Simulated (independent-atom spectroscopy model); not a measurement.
Peak areas are calculated for a homogeneous solid (computed cross sections, dipole angular factors, TPP-2M paths, tabulated binding energies of the elements, no chemical shifts). The TPP-2M gap parameter is set to 0, which shortens the paths if the solid is an insulator. At this photon energy non-dipole terms are ignored and TPP-2M is extrapolated. Listed are full shells bound by more than 14 eV, with kinetic energy above 150 eV and area above 1 % of the strongest (a doublet is listed only if both partners pass the cuts on binding and kinetic energy, and then whole if its stronger partner passes 1 %); Auger lines and the 2s levels of N, O and F are left out, and shallow levels are bands in real solids. Conditions: photon energy 9251.7 eV, 45° between source and analyser; density 5.931 g/cm³.

Task: Which composition gives this spectrum?

| binding energy (eV) | relative intensity |
| --- | --- |
| 75.1 | 7.9 |
| 77.3 | 4.3 |
| 122.5 | 15.1 |
| 532.0 | 7.6 |
| 932.7 | 56.4 |
| 952.3 | 30.8 |
| 1096.7 | 95.3 |
| 8979.0 | 100.0 |

In this model the signal per atom, relative to the largest, is 1.00 for the peak at 8979.0, 0.102 for the peak at 532.0.

A. Cu₄O₃
B. Cu₃O₄
C. Cu₂O₃
D. Cu₂O

Result: A. Assignments: 75.1 Cu 3p3/2, 77.3 Cu 3p1/2, 122.5 Cu 3s, 532.0 O 1s, 932.7 Cu 2p3/2, 952.3 Cu 2p1/2, 1096.7 Cu 2s, 8979.0 Cu 1s. Intensity over signal per atom gives Cu 100.0/1.00 ≈ 100, O 7.6/0.102 ≈ 75, in the ratio 4 : 3.
